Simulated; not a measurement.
I2 on a (100) slab of SiO2 (P3_221 (No. 154)), 14 planes, outer planes O (top) and O (bottom), 1 a cell of 53.3 Å², relaxed and still whole (its atoms last):

```yaml
crystal:
  lattice:
    - [9.83056, 0.00000, 0.00000]
    - [0.00000, 5.42209, 0.00000]
    - [0.00000, 0.00000, 26.22525]
  atoms:
    - { symbol: O, position: [0.36342, 0.77977, 0.30505] }
    - { symbol: O, position: [0.86342, 0.77977, 0.30505] }
    - { symbol: O, position: [0.46555, 0.22023, 0.32715] }
    - { symbol: O, position: [0.96555, 0.22023, 0.32715] }
    - { symbol: Si, position: [0.11653, 0.33333, 0.33624] }
    - { symbol: Si, position: [0.61653, 0.33333, 0.33624] }
    - { symbol: Si, position: [0.36653, 0.00000, 0.34723] }
    - { symbol: Si, position: [0.86653, 0.00000, 0.34723] }
    - { symbol: O, position: [0.71555, 0.11310, 0.35632] }
    - { symbol: O, position: [0.21555, 0.11310, 0.35632] }
    - { symbol: O, position: [0.11342, 0.55356, 0.37842] }
    - { symbol: O, position: [0.61342, 0.55356, 0.37842] }
    - { symbol: O, position: [0.42103, 0.88690, 0.40079] }
    - { symbol: O, position: [0.92103, 0.88690, 0.40079] }
    - { symbol: Si, position: [0.51694, 0.66667, 0.42289] }
    - { symbol: Si, position: [0.01694, 0.66667, 0.42289] }
    - { symbol: O, position: [0.42103, 0.44644, 0.44499] }
    - { symbol: O, position: [0.92103, 0.44644, 0.44499] }
    - { symbol: O, position: [0.61683, 0.77503, 0.46662] }
    - { symbol: O, position: [0.11708, 0.77295, 0.46694] }
    - { symbol: O, position: [0.71882, 0.21650, 0.48927] }
    - { symbol: O, position: [0.21805, 0.21602, 0.48876] }
    - { symbol: Si, position: [0.37053, 0.32267, 0.49785] }
    - { symbol: Si, position: [0.86863, 0.33325, 0.49921] }
    - { symbol: Si, position: [0.62166, 0.99393, 0.50948] }
    - { symbol: Si, position: [0.11875, 0.99616, 0.50807] }
    - { symbol: O, position: [0.97002, 0.11203, 0.51801] }
    - { symbol: O, position: [0.46864, 0.10338, 0.51722] }
    - { symbol: O, position: [0.35939, 0.53450, 0.54270] }
    - { symbol: O, position: [0.86589, 0.55101, 0.54224] }
    - { symbol: O, position: [0.67441, 0.87523, 0.56207] }
    - { symbol: O, position: [0.17785, 0.87795, 0.56127] }
    - { symbol: Si, position: [0.74560, 0.62464, 0.58415] }
    - { symbol: Si, position: [0.25047, 0.63534, 0.58343] }
    - { symbol: O, position: [0.66439, 0.42104, 0.61186] }
    - { symbol: O, position: [0.21532, 0.51847, 0.63501] }
    - { symbol: I, position: [0.03735, 0.18355, 0.65762] }
    - { symbol: I, position: [0.85127, 0.80648, 0.66786] }
```

Method: DFT PBE+D3(BJ), scalar-relativistic, plane waves, PAW. Cutoff 420 eV; k points 2×3×1 on the computed 38-atom cell (Γ-centred); Gaussian smearing, width 0.05 eV; no spin polarisation. A dipole correction removes the field between periodic images along c.

It binds with 1.46 eV a molecule against the clean slab and the free molecule (no zero-point or thermal terms); its shortest contact is I–O 2.59 Å. Take first-order desorption with no barrier to adsorption, no reaction on the face and an assumed prefactor of 10^13 s⁻¹.

(1) How long does a molecule stay at 473 K?

(2) Where does its peak lie in a desorption experiment heated at 1 K/s?

(3) Is this physisorption or chemisorption?

The clean reference is an ideal cut relaxed in this small cell. Real faces with dangling bonds reconstruct or are passivated, and a lower clean face would weaken the binding, shorten τ and lower T_p.

The molecule may also break up before it leaves, which wasn't tried.

Results:

(1) τ = ν⁻¹·exp(E/k_BT) with k_BT = 0.0408 eV: E/k_BT = 35.8, so τ ≈ 4×10^2 s. It outlasts a purge of seconds.

(2) The peak obeys E/(k_B·T_p²) = (ν/β)·exp(−E/k_BT_p). Solving gives T_p ≈ 518 K (E/k_BT_p = 32.7). An error of 0.1 eV in E moves it by about 35 K, and larger molecules have larger prefactors, which lowers it.

(3) The tightest contact, I–Si 2.62 Å, is 1.05 times the sum of covalent radii, and deformation and lateral interaction add up to +0.38 eV. This is chemisorption.

Cost: 7 runs of about 2.9 core-hours in all, on AMD EPYC 7R43 (Zen 3) (shared hosts).